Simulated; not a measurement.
Mo-95 NMR of the central transition in MoH2Cl2O3

Cell: a computed structure from the Materials Project (it need not be an observed phase).

Space group Pmn2_1 (No. 31); a = 9.2640, b = 3.9299, c = 7.8900 Å.

| site | Wyckoff | site symmetry | x | y | z |
| --- | --- | --- | --- | --- | --- |
| H | 4b | 1 | 0.5849 | 0.8428 | 0.4526 |
| Mo | 2a | m.. | 0.5000 | 0.6618 | 0.7949 |
| Cl | 4b | 1 | 0.7464 | 0.7499 | 0.7362 |
| O11 | 2a | m.. | 0.5000 | 0.7243 | 0.4956 |
| O13 | 2a | m.. | 0.5000 | 0.6996 | 0.0098 |
| O15 | 2a | m.. | 0.5000 | 0.2149 | 0.7648 |

One atom of each set is listed.

All values are calculated (DFT, PBE, plane waves and PAW, scalar-relativistic, 420 eV cutoff, Γ-centred 3×6×3 k-points, Fermi–Dirac smearing 0.02 eV), not measured.

Mo-95 has I = 5/2 and Q = -22.00 mb (Pyykkö 2018); at 7.05 T its Larmor frequency is ν₀ = 19.7 MHz (from the bare nuclear moment; shielding lowers the observed one by a per cent or two). Only the quadrupole interaction is simulated: positions count from each site's isotropic chemical shift, and shift anisotropy, dipolar and J coupling are left out.

Simulated pattern of one Mo site (static powder, Gaussian broadening 1 kHz):

```json
{"offset (kHz)": "-27.95", "height": "0"}
{"offset (kHz)": "-26.85", "height": "0"}
{"offset (kHz)": "-25.74", "height": "7"}
{"offset (kHz)": "-24.63", "height": "21"}
{"offset (kHz)": "-23.53", "height": "23"}
{"offset (kHz)": "-22.42", "height": "23"}
{"offset (kHz)": "-21.31", "height": "24"}
{"offset (kHz)": "-20.20", "height": "25"}
{"offset (kHz)": "-19.10", "height": "25"}
{"offset (kHz)": "-17.99", "height": "26"}
{"offset (kHz)": "-16.88", "height": "27"}
{"offset (kHz)": "-15.78", "height": "28"}
{"offset (kHz)": "-14.67", "height": "29"}
{"offset (kHz)": "-13.56", "height": "30"}
{"offset (kHz)": "-12.45", "height": "31"}
{"offset (kHz)": "-11.35", "height": "33"}
{"offset (kHz)": "-10.24", "height": "35"}
{"offset (kHz)": "-9.13", "height": "36"}
{"offset (kHz)": "-8.02", "height": "39"}
{"offset (kHz)": "-6.92", "height": "41"}
{"offset (kHz)": "-5.81", "height": "44"}
{"offset (kHz)": "-4.70", "height": "49"}
{"offset (kHz)": "-3.60", "height": "54"}
{"offset (kHz)": "-2.49", "height": "62"}
{"offset (kHz)": "-1.38", "height": "77"}
{"offset (kHz)": "-0.27", "height": "100"}
{"offset (kHz)": "0.83", "height": "92"}
{"offset (kHz)": "1.94", "height": "72"}
{"offset (kHz)": "3.05", "height": "51"}
{"offset (kHz)": "4.16", "height": "30"}
{"offset (kHz)": "5.26", "height": "26"}
{"offset (kHz)": "6.37", "height": "24"}
{"offset (kHz)": "7.48", "height": "23"}
{"offset (kHz)": "8.58", "height": "22"}
{"offset (kHz)": "9.69", "height": "21"}
{"offset (kHz)": "10.80", "height": "20"}
{"offset (kHz)": "11.91", "height": "18"}
{"offset (kHz)": "13.01", "height": "6"}
{"offset (kHz)": "14.12", "height": "0"}
{"offset (kHz)": "15.23", "height": "0"}
```

Q: Which |C_Q| and η does the pattern imply?

A: The pattern spans 38.2 kHz before broadening and its centre of gravity is at -5.09 kHz, which fixes P_Q; the places of the horns and steps fix η. That gives P_Q = 4.08 MHz, |C_Q| = 3.56 MHz and η = 0.97. The sign of C_Q can't be read from the pattern.

The largest force is 1.0 eV/Å, so the atoms aren't at the calculated equilibrium and relaxing them would move these values. Without spin–orbit coupling (the program notes it for Mo) the gradients can shift by some per cent, and by up to a factor of two, as the program warns.

Hardware: 1 thread of Arm Neoverse V2 (aarch64; 8 cores open to the job, memory cap 2.5 GiB, no GPU), a shared host with a load of 0.3 a core. Wall time 32 s, CPU time 32 s, peak memory 0.56 GiB.
